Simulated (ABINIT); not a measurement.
A run of ABINIT 10.8.3 (patched build) is set up as follows.

The input run.abi:

```
ndtset 2

pp_dirpath "./"
pseudos "Se.LDA_PW-JTH.xml, Mg.LDA_PW-JTH.xml"

acell 4.1986978108 4.1986978108 4.1986978108 Angstrom
rprim
     0.0000000000     0.7071067812     0.7071067812
     0.7071067812     0.0000000000     0.7071067812
     0.7071067812     0.7071067812     0.0000000000
ntypat 2
znucl 34 12
natom 2
typat 1 2
xred
     0.7500000000     0.7500000000     0.7500000000
     0.0000000000     0.0000000000     0.0000000000

ecut 19.0
pawecutdg 38.0

ixc 7

occopt 3
tsmear 0.05 eV

nstep 100

iomode 3
prtwf 0
prteig 0
prtebands 0
enunit 1
prtden1 1
prtvha1 1
prtvclmb1 1
prtpot1 1

kptopt1 1
ngkpt1 8 8 8
nshiftk1 1
shiftk1 0.0 0.0 0.0
nband1 12
tolvrs1 1.0e-9

iscf2 -2
getden2 1
nband2 18
nbdbuf2 4
tolwfr2 1.0e-11
kptopt2 -9
ndivsm2 6
prteig2 1
kptbounds2
     0.0000000000     0.0000000000     0.0000000000
     0.5000000000     0.0000000000     0.5000000000
     0.5000000000     0.2500000000     0.7500000000
     0.3750000000     0.3750000000     0.7500000000
     0.0000000000     0.0000000000     0.0000000000
     0.5000000000     0.5000000000     0.5000000000
     0.6250000000     0.2500000000     0.6250000000
     0.5000000000     0.2500000000     0.7500000000
     0.5000000000     0.5000000000     0.5000000000
     0.3750000000     0.3750000000     0.7500000000
```

Potentials or basis: JTH PAW LDA v2.0.

Run with:

```sh
$ abinit run.abi > log 2>&1
```

Task: Estimate the band gap along the path.

Result: 2.40 eV, direct.

Task: What does it give for the pressure?

Result: -1.7 GPa.

Task: What does it give for the band gap on the k mesh?

Result: 2.40 eV, direct.

Levels at the corners of the path, in eV from the valence-band top:
```
point  band 6  band 7  band 8  band 9  band 10  band 11
    Γ    0.00    0.00    0.00    2.40     7.01     7.01
    X   -3.00   -1.12   -1.12    3.26     4.73    10.52
    W   -2.53   -1.92   -1.43    5.06     7.03     7.39
    K   -2.69   -1.98   -0.89    4.14     6.25     8.95
    Γ    0.00    0.00    0.00    2.40     7.01     7.01
    L   -3.27   -0.37   -0.37    4.03     6.83     6.83
    U   -2.69   -1.98   -0.89    4.14     6.25     8.95
    W   -2.53   -1.92   -1.43    5.06     7.03     7.39
    L   -3.27   -0.37   -0.37    4.03     6.83     6.83
    K   -2.69   -1.98   -0.89    4.14     6.25     8.95
```

LDA gaps usually lie below the measured ones, often by a third to a half.

Run time: the LDA band structure behind this (2 atoms in its input) took 52 s of wall time on one thread of Arm Neoverse V1. The host was shared with other jobs, which can slow a run.
